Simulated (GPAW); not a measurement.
# Ti3Nb (Pm-3m) in GPAW: reference runs, part 2 of 2

GPAW 26.7.0. Earlier steps stand in the parts before.

## 4. Equation of state, PBEsol

run.py

```python
from ase import Atoms
from ase.eos import EquationOfState
from ase.io import Trajectory
from ase.units import GPa
from gpaw import GPAW, PW, setup_paths

setup_paths.insert(0, '.')

atoms = Atoms(['Nb', 'Ti', 'Ti', 'Ti'],
              cell=[[4.133433, 0.0, 0.0],
                    [0.0, 4.133433, 0.0],
                    [0.0, 0.0, 4.133433]],
              scaled_positions=[[0.0, 0.0, 0.0],
                                [0.5, 0.5, 0.0],
                                [0.5, 0.0, 0.5],
                                [0.0, 0.5, 0.5]],
              pbc=True)

traj = Trajectory('eos.traj', 'w')
volumes, energies = [], []
for x in [0.94, 0.96, 0.98, 1.0, 1.02, 1.04, 1.06]:
    a = atoms.copy()
    a.set_cell(atoms.cell * x**(1 / 3), scale_atoms=True)
    calc = GPAW(mode=PW(600),
                xc='PBEsol',
                kpts={'size': (7, 7, 7), 'gamma': True},
                occupations={'name': 'fermi-dirac', 'width': 0.05},
                nbands=45,
                convergence={'density': 1e-05, 'energy': 1e-05},
                maxiter=150,
                txt=f'eos-{x:.2f}.txt')
    a.calc = calc
    energies.append(a.get_potential_energy(force_consistent=True))
    volumes.append(a.get_volume())
    p = -a.get_stress()[:3].mean() / GPa
    calc.write(f'eos-{x:.2f}.gpw')
    traj.write(a)
    print(f'{x:.2f} {volumes[-1]:10.4f} A^3 {energies[-1]:14.6f} eV {p:9.3f} GPa', flush=True)

v0, e0, B = EquationOfState(volumes, energies, eos='birchmurnaghan').fit()
print(f'V0 = {v0:.4f} A^3, E0 = {e0:.6f} eV, B0 = {B / GPa:.2f} GPa')
```

Potentials or basis: PAW data sets generated in the run's folder for this functional, pw.

Launch:

```
gpaw-setup -f PBEsol Nb Ti
OMP_NUM_THREADS=1 python run.py
```

What it wrote:

```text
__  _  _
 | _ |_)|_||  |
 |__||  | ||/\| - 26.7.0

Input parameters:
  mode=PW(ecut=600.0),
  convergence={'density': 1e-05, 'energy': 1e-05},
  kpts=MonkhorstPack(size=(7, 7, 7), gamma=True),
  maxiter=150,
  nbands=45,
  occupations=Occupations(name='fermi-dirac', width=0.05),
  xc=XC(name='PBEsol')

Diagonalizing LCAO Hamiltonian
Converting LCAO to pw mode
   .---------.
  /|         |
 * |         |
 |Ti         |
 | |         |
 | .--Ti-----.
 |/    Ti   /
 Nb--------*

Atoms  # Å, Bohr magnetons
|   | symbol |        x |        y |        z |    initial magnetic moments |
|---|--------|----------|----------|----------|-----------------------------|
| 0 |     Nb | 0.000000 | 0.000000 | 0.000000 | ( 0.0000,  0.0000,  0.0000) |
| 1 |     Ti | 2.024527 | 2.024527 | 0.000000 | ( 0.0000,  0.0000,  0.0000) |
| 2 |     Ti | 2.024527 | 0.000000 | 2.024527 | ( 0.0000,  0.0000,  0.0000) |
| 3 |     Ti | 0.000000 | 2.024527 | 2.024527 | ( 0.0000,  0.0000,  0.0000) |

Unit cell  # Å
| periodic |        x |        y |        z |  lengths |    angles |
|----------|----------|----------|----------|----------|-----------|
|      yes | 4.049054 | 0.000000 | 0.000000 | 4.049054 | 90.000000 |
|      yes | 0.000000 | 4.049054 | 0.000000 | 4.049054 | 90.000000 |
|      yes | 0.000000 | 0.000000 | 4.049054 | 4.049054 | 90.000000 |

Number of symmetries: 48
Symmetry operations  # r_c * U_cc + t_c -> r_c
|    | kind |            matrix            |
|----|------|------------------------------|
|  0 |  E   |  1, 0, 0,  0, 1, 0,  0, 0, 1 |
|  1 |  σ   |  1, 0, 0,  0, 1, 0,  0, 0,-1 |
|  2 |  σ   |  1, 0, 0,  0, 0, 1,  0, 1, 0 |
|  3 |  C4  |  1, 0, 0,  0, 0, 1,  0,-1, 0 |
|  4 |  C4  |  1, 0, 0,  0, 0,-1,  0, 1, 0 |
|  5 |  σ   |  1, 0, 0,  0, 0,-1,  0,-1, 0 |
|  6 |  σ   |  1, 0, 0,  0,-1, 0,  0, 0, 1 |
|  7 |  C2  |  1, 0, 0,  0,-1, 0,  0, 0,-1 |
|  8 |  σ   |  0, 1, 0,  1, 0, 0,  0, 0, 1 |
|  9 |  C2  |  0, 1, 0,  1, 0, 0,  0, 0,-1 |
| 10 |  C3  |  0, 1, 0,  0, 0, 1,  1, 0, 0 |
| 11 |  S6  |  0, 1, 0,  0, 0, 1, -1, 0, 0 |
| 12 |  S6  |  0, 1, 0,  0, 0,-1,  1, 0, 0 |
| 13 |  C3  |  0, 1, 0,  0, 0,-1, -1, 0, 0 |
| 14 |  C4  |  0, 1, 0, -1, 0, 0,  0, 0, 1 |
| 15 |  S4  |  0, 1, 0, -1, 0, 0,  0, 0,-1 |
| 16 |  C3  |  0, 0, 1,  1, 0, 0,  0, 1, 0 |
| 17 |  S6  |  0, 0, 1,  1, 0, 0,  0,-1, 0 |
| 18 |  σ   |  0, 0, 1,  0, 1, 0,  1, 0, 0 |
| 19 |  C4  |  0, 0, 1,  0, 1, 0, -1, 0, 0 |
| 20 |  C2  |  0, 0, 1,  0,-1, 0,  1, 0, 0 |
| 21 |  S4  |  0, 0, 1,  0,-1, 0, -1, 0, 0 |
| 22 |  S6  |  0, 0, 1, -1, 0, 0,  0, 1, 0 |
| 23 |  C3  |  0, 0, 1, -1, 0, 0,  0,-1, 0 |
| 24 |  S6  |  0, 0,-1,  1, 0, 0,  0, 1, 0 |
| 25 |  C3  |  0, 0,-1,  1, 0, 0,  0,-1, 0 |
| 26 |  C4  |  0, 0,-1,  0, 1, 0,  1, 0, 0 |
| 27 |  σ   |  0, 0,-1,  0, 1, 0, -1, 0, 0 |
| 28 |  S4  |  0, 0,-1,  0,-1, 0,  1, 0, 0 |
| 29 |  C2  |  0, 0,-1,  0,-1, 0, -1, 0, 0 |
| 30 |  C3  |  0, 0,-1, -1, 0, 0,  0, 1, 0 |
| 31 |  S6  |  0, 0,-1, -1, 0, 0,  0,-1, 0 |
| 32 |  C4  |  0,-1, 0,  1, 0, 0,  0, 0, 1 |
| 33 |  S4  |  0,-1, 0,  1, 0, 0,  0, 0,-1 |
| 34 |  S6  |  0,-1, 0,  0, 0, 1,  1, 0, 0 |
| 35 |  C3  |  0,-1, 0,  0, 0, 1, -1, 0, 0 |
| 36 |  C3  |  0,-1, 0,  0, 0,-1,  1, 0, 0 |
| 37 |  S6  |  0,-1, 0,  0, 0,-1, -1, 0, 0 |
| 38 |  σ   |  0,-1, 0, -1, 0, 0,  0, 0, 1 |
| 39 |  C2  |  0,-1, 0, -1, 0, 0,  0, 0,-1 |
| 40 |  σ   | -1, 0, 0,  0, 1, 0,  0, 0, 1 |
| 41 |  C2  | -1, 0, 0,  0, 1, 0,  0, 0,-1 |
| 42 |  C2  | -1, 0, 0,  0, 0, 1,  0, 1, 0 |
| 43 |  S4  | -1, 0, 0,  0, 0, 1,  0,-1, 0 |
| 44 |  S4  | -1, 0, 0,  0, 0,-1,  0, 1, 0 |
| 45 |  C2  | -1, 0, 0,  0, 0,-1,  0,-1, 0 |
| 46 |  C2  | -1, 0, 0,  0,-1, 0,  0, 0, 1 |
| 47 |  i   | -1, 0, 0,  0,-1, 0,  0, 0,-1 |

BZ-sampling:
  Number of BZ points: 343
  Number of IBZ points: 20

  Monkhorst-Pack size: [7, 7, 7]
  Monkhorst-Pack shift: [0, 0, 0]

K-points  # in reciprocal-cell coordinates
|     |                                coordinates |     weight |
|-----|--------------------------------------------|------------|
|   0 | (  0.00000000,   0.00000000,   0.00000000) | 0.00291545 |
|   1 | (  0.14285714,   0.00000000,   0.00000000) | 0.01749271 |
|   2 | (  0.14285714,   0.14285714,   0.00000000) | 0.03498542 |
|   3 | (  0.14285714,   0.14285714,   0.14285714) | 0.02332362 |
|   4 | (  0.28571429,   0.00000000,   0.00000000) | 0.01749271 |
|   5 | (  0.28571429,   0.14285714,   0.00000000) | 0.06997085 |
|   6 | (  0.28571429,   0.14285714,   0.14285714) | 0.06997085 |
|   7 | (  0.28571429,   0.28571429,   0.00000000) | 0.03498542 |
|   8 | (  0.28571429,   0.28571429,   0.14285714) | 0.06997085 |
|   9 | (  0.28571429,   0.28571429,   0.28571429) | 0.02332362 |
| ... |                                            |            |
|  19 | (  0.42857143,   0.42857143,   0.42857143) | 0.02332362 |

Plane wave coefficients: 2248
Cutoff: 600.0 eV

Spin-components: 1 (collinear spins)
Bands:           45
Projectors:      24
Spin-degeneracy: 2
Datatype:        complex128

Parallelization:
  kpt:    1
  domain: 1
  band:   1

Density:
  Valence electrons: 49.0
  Components: 1
  Grid points: [24 24 24]
  Charge: 0.0  # |e|

Potential:
  Grid points: [24 24 24]

species:
  Nb:
    name:    Niobium
    Z:       41.0
    valence: 13
    core:    28
    charge:  0.0  # [|e|]
    compensation charges:
      type: gauss
      rc: 0.40  # [Å]
      lmax: 2
    cutoffs:
      filter: 2.35  # [Å]
      core: 1.51  # [Å]
    projectors
    | kind |    occ | energy [eV] | rcut [Å] |
    |------|--------|-------------|----------|
    |   4s |  2.000 |     -58.318 |    1.323 |
    |   5s |  1.000 |      -4.011 |    1.323 |
    |   4p |  6.000 |     -34.497 |    1.323 |
    |   5p |  0.000 |      -1.086 |    1.323 |
    |   4d |  4.000 |      -3.056 |    1.244 |
    |    d |        |      24.155 |    1.244 |

    Using partial waves for Nb as LCAO basis

  Ti:
    name:    Titanium
    Z:       22.0
    valence: 12
    core:    10
    charge:  0.0  # [|e|]
    compensation charges:
      type: gauss
      rc: 0.38  # [Å]
      lmax: 2
    cutoffs:
      filter: 2.23  # [Å]
      core: 1.02  # [Å]
    projectors
    | kind |    occ | energy [eV] | rcut [Å] |
    |------|--------|-------------|----------|
    |   3s |  2.000 |     -62.441 |    1.270 |
    |   4s |  2.000 |      -4.477 |    1.270 |
    |   3p |  6.000 |     -38.776 |    1.058 |
    |   4p |  0.000 |      -1.449 |    1.058 |
    |   3d |  2.000 |      -4.275 |    1.058 |
    |    d |        |      22.937 |    1.058 |

    Using partial waves for Ti as LCAO basis

Reference energy: -173441.854941  # eV

eigensolver:
  PPCG
  Converge bands: occupied
  niter=2

density mixing:
  MSR1-Mixer
  Pratt-step length: 0.05
  Maximum mixing coefficient: 0.75
  Old densities: 10
  SVD Regularization: 0.005
  Good broyden scale: 1.0
  Trust region scale: 1.0
  Backstep threshold: 4.0
  History deletion threshold: 6.0
  Fourier metric: weight=20.0, sigma=0.015

occupation numbers:
  Fermi-Dirac:
    width: 0.0500  # eV

poisson solver:
  ecut: 4800.0  # eV

xc functional:
  name: PBEsol with 2 nearest neighbor stencil

convergence criteria:
[... 6 lines left out ...]
|iter     | |      energy | eigst |  dens |
|---------|-|-------------|-------|-------|
|iter:   1| |  -34.207766 | +0.11 |       |
|iter:   2| |  -33.632135 | -2.10 | -1.16 |
|iter:   3| |  -32.341495 | -1.11 | -1.19 |
|iter:   4| |  -32.225610 | -1.88 | -1.62 |
|iter:   5| |  -32.224602 | -2.92 | -2.00 |
|iter:   6| |  -32.227380 | -3.31 | -2.20 |
|iter:   7| |  -32.227409 | -4.96 | -3.25 |
|iter:   8| |  -32.227426c| -6.00 | -3.83 |
|iter:   9| |  -32.227428c| -6.91 | -4.26 |
|iter:  10| |  -32.227428c| -7.70c| -5.15c|

Converged in 10 steps
Energy contributions relative to reference atoms: (reference = -173441.854941)

Energy contributions:
  Kinetic:          20.379690
  Coulomb:         -22.145502
  Zero:              0.020397
  External:          0.000000
  Xc:              -30.458293
  Entropy:          -0.047442
  Spinorbit:         0.000000
  ----------------------------
  Free energy:     -32.251149
  Extrapolated:    -32.227428

dipole moment: (-27.763038, -27.763038, -27.763038)  # |e|*Ang

Fermi level: 9.813
Eigenvalues  # (at kpt = [0.000, 0.000, 0.000])
| band index |      eig [eV] | occ [0-2] |
|------------|---------------|-----------|
|          0 |       -46.564 |     2.000 |
|        ... |               |           |
|         15 |       -20.520 |     2.000 |
|         16 |         3.549 |     2.000 |
|         17 |         6.296 |     2.000 |
|         18 |         6.296 |     2.000 |
|         19 |         7.037 |     2.000 |
|         20 |         7.425 |     2.000 |
[... 8 lines left out ...]
|         29 |        13.102 |     0.000 |
|         30 |        13.102 |     0.000 |
|        ... |               |           |
|         44 |        22.449 |     0.000 |

No gap
No difference between direct/indirect transitions

Stress tensor  # eV/Ang^3
|         x |         y |         z |
|-----------|-----------|-----------|
| -0.014307 | -0.000000 |  0.000000 |
| -0.000000 | -0.014307 |  0.000000 |
|  0.000000 |  0.000000 | -0.014307 |

# Writing to eos-0.94.gpw (mode='')
```

What came out:

| Quantity | Value |
| --- | --- |
| Equilibrium volume | 16.97 Å³/atom |
| Bulk modulus | 129 GPa |
| Pressure derivative of the bulk modulus | 3.6 |

Energy against volume, from the lowest point:
```csv
volume (Å³/atom),energy (meV/atom)
16.596,3.47
16.949,0.00
17.302,2.43
17.655,10.35
18.008,23.24
18.361,40.53
18.715,61.99
```

## 5. Summary

```tsv
task	cell	gap on the mesh (eV)	pressure (GPa)
single point	as given	none	-5.4
single point	atoms moved at random, drawn with an rms of 0.05 Å	none	-5.2
equation of state	as given	-	-
```

Alike in all rows: level PBEsol; potentials or basis PAW data sets generated in the run's folder for this functional, pw; no spin polarisation; k mesh 7 × 7 × 7; cutoff (eV) 600; smearing fermi-dirac 0.05 eV.

Absolute energies hang on the potentials; compare differences alone.
